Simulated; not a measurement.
A relaxation computed with an electronic-structure code, from input to last step.

```yaml
crystal:
  lattice:
    - [-1.7550873431, 1.7550873431, 1.6278843565]
    - [1.7550873431, -1.7550873431, 1.6278843565]
    - [1.7550873431, 1.7550873431, -1.6278843565]
  atoms:
    - { symbol: Li, position: [0.0, 0.0, 0.0] }
basis:
  ecutwfc: 420
kpoints:
  mp_grid: { grid: [18, 18, 18] }
hamiltonian:
  xc: pbesol
scf:
  occupations: { method: gaussian, width: 0.1 }
output:
  forces: true
  stress: true
  eigenvalues: true
relax:
  adjacent_minimum: "off"
  f_tol: 0.01
  max_steps: 60
  cell: { stress_tol: 0.1 }
```

```bash
dft run input.yaml --threads 1 --pin off --max-ram 2560MiB --backend cpu --events-out ev --progress --plain --runs-dir out
```

All numbers below come from an electronic-structure code, DFT PBEsol, scalar-relativistic, plane waves, PAW.

Of 8 frames 7 are shown, positions in Å and forces in eV/Å; the SCF threshold varies from step to step. Steps run on the plane waves of an earlier cell, with a Pulay correction in the pressure. The basis is chosen afresh for the last frame, the zero of the energies, and at times for earlier ones too; energy and pressure step there, also at an unchanged geometry.

```xyz
1
Lattice="-1.7551 1.7551 1.6279 1.7551 -1.7551 1.6279 1.7551 1.7551 -1.6279" Properties=species:S:1:pos:R:3:forces:R:3 pbc="T T T" step=1 free_energy_over_end_meV_per_atom=0.78 pressure_GPa=0.12
Li    0.0000    0.0000    0.0000    0.0000    0.0000    0.0000
1
Lattice="-1.7549 1.7549 1.6346 1.7549 -1.7549 1.6346 1.7549 1.7549 -1.6346" Properties=species:S:1:pos:R:3:forces:R:3 pbc="T T T" step=2 free_energy_over_end_meV_per_atom=0.63 pressure_GPa=0.06
Li    0.0000    0.0000    0.0000    0.0000    0.0000    0.0000
1
Lattice="-1.7476 1.7476 1.6700 1.7476 -1.7476 1.6700 1.7476 1.7476 -1.6700" Properties=species:S:1:pos:R:3:forces:R:3 pbc="T T T" step=3 free_energy_over_end_meV_per_atom=0.24 pressure_GPa=-0.11
Li    0.0000    0.0000    0.0000    0.0000    0.0000    0.0000
1
Lattice="-1.7375 1.7375 1.6774 1.7375 -1.7375 1.6774 1.7375 1.7375 -1.6774" Properties=species:S:1:pos:R:3:forces:R:3 pbc="T T T" step=4 free_energy_over_end_meV_per_atom=0.09 pressure_GPa=-0.02
Li    0.0000    0.0000    0.0000    0.0000    0.0000    0.0000
1
Lattice="-1.7284 1.7284 1.6921 1.7284 -1.7284 1.6921 1.7284 1.7284 -1.6921" Properties=species:S:1:pos:R:3:forces:R:3 pbc="T T T" step=5 free_energy_over_end_meV_per_atom=0.03 pressure_GPa=0.01
Li    0.0000    0.0000    0.0000    0.0000    0.0000    0.0000
1
Lattice="-1.7213 1.7213 1.7067 1.7213 -1.7213 1.7067 1.7213 1.7213 -1.7067" Properties=species:S:1:pos:R:3:forces:R:3 pbc="T T T" step=6 free_energy_over_end_meV_per_atom=0.00 pressure_GPa=0.01
Li    0.0000    0.0000    0.0000    0.0000    0.0000    0.0000
1
Lattice="-1.7170 1.7170 1.7158 1.7170 -1.7170 1.7158 1.7170 1.7170 -1.7158" Properties=species:S:1:pos:R:3:forces:R:3 pbc="T T T" step=8 free_energy_over_end_meV_per_atom=0.00 pressure_GPa=0.00
Li    0.0000    0.0000    0.0000    0.0000    0.0000    0.0000
```

The run took 12 s on 1 thread of AMD EPYC 9R45 96-Core Processor (Zen 5) (shared host), peak memory 0.43 GiB.